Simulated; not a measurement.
The cell is Ba2H3I (P-3m1) from a database of computed structures; cell and atoms were relaxed with r2SCAN. It is trigonal, P-3m1 (No. 164); a = 4.510 Å, c = 8.100 Å in the conventional setting, 23.78 Å³ an atom. Around Ba lie 7 H at 2.62–3.00 Å and 3 I at 3.65 Å; around H lie 4 Ba at 2.62–2.65 Å; around H lie 6 Ba at 3.00 Å; around I lie 6 Ba at 3.65 Å.

The questions ask for values computed with a PAW code on this geometry. No magnetic order and no zero-point or thermal motion.

Given (6×6×4 mesh): PBE gives an indirect gap of 2.33 eV, from A to L; the least direct gap is 2.69 eV at A.

Task: Estimate the gap with PBE+SOC on 6×6×4.

Result: PBE+SOC gives an indirect gap of 2.33 eV, from A to L; the least direct gap is 2.65 eV at A. The gap differs by 0.00 eV from PBE's.

Task: How does the gap change from PBE to PBE0 (6×6×2)?

Result: With PBE0 the valence top lies at A and the conduction bottom at L, 3.82 eV higher; the smallest vertical gap, at A, is 4.23 eV. The gap differs by +1.49 eV from PBE's.

Task: Order these levels by the gap that they give, smallest first.
A. DDH-PBE0
B. PBE0
C. LDA
D. r2SCAN
E. PBE
F. HSE06

Result: C (2.04 eV), E (2.33 eV), D (2.75 eV), F (3.15 eV), A (3.65 eV), B (3.82 eV).

Task: Roughly how does the cost of the LDA run (6×6×4) compare with r2SCAN's (6×6×4)?

Result: About 0.5 times as much (8 core-seconds against 17 core-seconds, on 4 threads of Arm Neoverse V1, on a shared host).

Task: What are ε∞ and the Born charges with r2SCAN?

Result: ε∞: 4.23 along x and y, 4.03 along z. Born charges, averaged over directions: Ba +2.33, H -1.19 to -1.12, I -1.25 e.

Task: What do these levels agree on?

Result: r2SCAN covers 51 % of the step from PBE to HSE06, while HSE06 needs about 18 times r2SCAN's rough cost (on a coarser mesh). Spin-orbit coupling moves PBE's least or direct gap by up to 0.034 eV, so it can be left out where a tenth of an eV counts. Among these functionals the gap stays indirect.

Only the levels marked +SOC include spin-orbit coupling.

Run but not listed, since they were read on a mesh alone, on too coarse a mesh, or into states of the vacuum: LC-ωPBE.
